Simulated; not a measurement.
Task: a single point of LaPb₃, space group Pm-3m, with the Python package of the program (0.2.0). Give the script and its output. Use: PBE, PAW, the default cutoff (420 eV here), 5×5×5 k-points, Fermi-Dirac smearing of 0.1 eV.

```xyz
4
Lattice="4.8930 0.0000 0.0000 0.0000 4.8930 0.0000 0.0000 0.0000 4.8930" Properties=species:S:1:pos:R:3 pbc="T T T"
La    0.0000    0.0000    0.0000
Pb    0.0000    2.4465    2.4465
Pb    2.4465    0.0000    2.4465
Pb    2.4465    2.4465    0.0000
```

The script, `lapb3.py`:
```python
# -*- coding: utf-8 -*-
from pathlib import Path
import json
import warnings

import dft as az
import numpy as np


def main():
    warnings.simplefilter("ignore", az.DeckWarning)

    lapb3 = (
        az.Lattice.of((4.893, 0.0, 0.0), (0.0, 4.893, 0.0), (0.0, 0.0, 4.893))
        .atom("La", (0.0, 0.0, 0.0))
        .atom("Pb", (0.0, 0.5, 0.5))
        .atom("Pb", (0.5, 0.0, 0.5))
        .atom("Pb", (0.5, 0.5, 0.0))
    )

    calculation = (
        lapb3.calculation()
        .functional("pbe")
        .kpoints(spacing=0.26)
        .occupations("fermi_dirac", width=0.1)
        .xc_energy_on_converged_density(["pbesol", "pbe", "rpbe"])
        .populations()
        .stress()
    )
    def show(event):
        row = event["data"]
        if event["event"] == "scf_iter" and row.get("free_energy_ev") is not None:
            print(f"  iteration {row['iter']:3d}  F = {row['free_energy_ev']:.6f} eV  residual {row['dr2_ev']:.2e}")


    res = calculation.session().plan().execute(on_event=show)
    summary = res.report

    print("%-22s %14.5f eV" % ("F = E - TS", summary["free_energy_ev"]))
    print("%-22s %14.5f eV" % ("E", summary["internal_energy_ev"]))
    print("%-22s %14.5f eV" % ("Harris-Foulkes", summary["harris_foulkes_ev"]))
    print("%-22s %14.5f eV" % ("Fermi level", summary["fermi_energy_ev"]))

    keep = ["free_energy_ev", "energy_sigma0_ev", "fermi_energy_ev", "n_iterations", "converged", "magnetization_mub", "n_kpoints"]
    with open("lapb3.json", "w") as handle:
        json.dump({key: summary[key] for key in keep}, handle, indent=1)

    for entry in summary.get("xc_energy_on_converged_density", []):
        print(entry["functional"], {k: round(v, 3) for k, v in entry.items() if isinstance(v, float)})

    files = Path(res.write_results("tables"))
    print((files / "populations.tsv").read_text())

    sigma = summary["stress_gpa"]
    voigt = [sigma[0][0], sigma[1][1], sigma[2][2], sigma[1][2], sigma[0][2], sigma[0][1]]
    print("stress xx yy zz yz xz xy (GPa):", " ".join(f"{s:.3f}" for s in voigt))
    print("P =", round(10 * float(np.mean(voigt[:3])), 2), "kbar")

    print(calculation.to_yaml())


if __name__ == "__main__":
    main()
```

```console
$ python lapb3.py
  iteration   6  F = -41971.122799 eV  residual 1.58e-08
F = E - TS               -41971.12280 eV
E                        -41971.07484 eV
Harris-Foulkes           -41971.12280 eV
Fermi level                  12.14250 eV
pbesol {'e_xc_with_core_ev': -36751.83, 'free_energy_ev': -41428.091}
pbe {'e_xc_with_core_ev': -37294.859, 'free_energy_ev': -41971.123}
rpbe {'e_xc_with_core_ev': -37350.086, 'free_energy_ev': -42026.351}
# site	symbol	l	j	q
# orbitals = lowdin
# n_electrons = 53.000000
# spilling = 0.002344
# projection_atom_La: [Kr 4d10] 4f0 5s2 5p6 5d1 6s2
0	La	0_5S	-	1.929614
0	La	0_6S	-	0.402483
0	La	1_5P	-	5.947579
0	La	2_5D	-	2.402487
0	La	3_4F	-	0.221011
1	Pb	0_6S	-	1.666333
1	Pb	1_6P	-	2.342650
1	Pb	2_5D	-	9.981890
2	Pb	0_6S	-	1.666333
2	Pb	1_6P	-	2.342650
2	Pb	2_5D	-	9.981890
3	Pb	0_6S	-	1.666333
3	Pb	1_6P	-	2.342650
3	Pb	2_5D	-	9.981890

stress xx yy zz yz xz xy (GPa): 2.812 2.812 2.812 0.000 -0.000 -0.000
P = 28.12 kbar
crystal:
  lattice:
    - [4.893, 0.0, 0.0]
    - [0.0, 4.893, 0.0]
    - [0.0, 0.0, 4.893]
  atoms:
    - { symbol: La, position: [0.0, 0.0, 0.0] }
    - { symbol: Pb, position: [0.0, 0.5, 0.5] }
    - { symbol: Pb, position: [0.5, 0.0, 0.5] }
    - { symbol: Pb, position: [0.5, 0.5, 0.0] }
kpoints:
  mp_grid:
    kspacing: 0.26
hamiltonian:
  xc: pbe
scf:
  occupations:
    method: fermi_dirac
    width: 0.1
output:
  populations: true
  xc_energy_on_converged_density: [pbesol, pbe, rpbe]
  stress: true
```

It writes `lapb3.json`:
```json
{
 "free_energy_ev": -41971.12279935938,
 "energy_sigma0_ev": -41971.09882076389,
 "fermi_energy_ev": 12.142504109217565,
 "n_iterations": 6,
 "converged": true,
 "magnetization_mub": 0.0,
 "n_kpoints": 10
}
```

Caveats:
- Absolute energies stand on the zero of these potentials, so only differences at equal settings mean something. A total without «per atom» is that of the cell as typed.
- The mesh is modest for a metal, so energies can be off by several to tens of meV an atom and pressures by half a GPa or more; differences at equal mesh fare better.
- The zero of the levels is a convention of the potentials, so an absolute Fermi energy is no work function.
- Spin-orbit coupling, which matters for elements this heavy, is left out.
- The structure is a deposited one; some such entries were measured under pressure or heat, so a shift against it needn't be the functional's error alone.
- Cost: of the order of 4 core-seconds.

(A comment or docstring line of the script was reworded after the run, the code is as it ran; lines on the test bed's own set-up are left out of the output.)
